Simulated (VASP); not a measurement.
Runs of VASP 6.6.1 on MgGeP2. The structure is tetragonal, space group I-42d (No. 122). Conventional cell: a = 5.759 Å, b = 5.759 Å, c = 10.624 Å, α = 90.00°, β = 90.00°, γ = 90.00°. Ge (site symmetry -4) is surrounded by 4 P at 2.33 Å. P (site symmetry 2) has 2 Ge at 2.33 Å and 2 Mg at 2.54 Å as nearest neighbours. Mg (site symmetry -4) is surrounded by 4 P at 2.54 Å. The cell comes from a database or a generator and needn't be the stable form of this composition.

```csv
level,gap on the mesh (eV),pressure (GPa),largest force (eV/Å)
RPBE,1.57,3.3,0.17
BLYP,(b),4.7,0.41
revPBE,(c),2.9,0.15
AM05,1.43,(d),(a)
```

Alike in all rows: task band structure; potentials or basis VASP PAW PBE potentials, release 64 (Ge_d, P, Mg); no spin polarisation; cell as given; k mesh 5 × 5 × 5; cutoff (eV) 520; smearing fermi-dirac 0.05 eV.

Question: Estimate the missing entries.

Answer: (a) 0.01; (b) 1.64; (c) 1.55; (d) 0.0.

Caveats: the PAW data sets were made with another functional, which shifts forces and pressure a little.

A k mesh can miss the band edges, and the runs leave out spin-orbit coupling on Ge.

Wall times with 8 atoms in the input: revPBE band structure, 11 min; RPBE band structure, 14 min; AM05 band structure, 16 min; BLYP band structure, 16 min. They ran on one MPI rank of Intel Xeon 6975P-C (Granite Rapids). The times give a sense of scale, and aren't a controlled comparison. The hosts were shared with other jobs, which can slow a run.
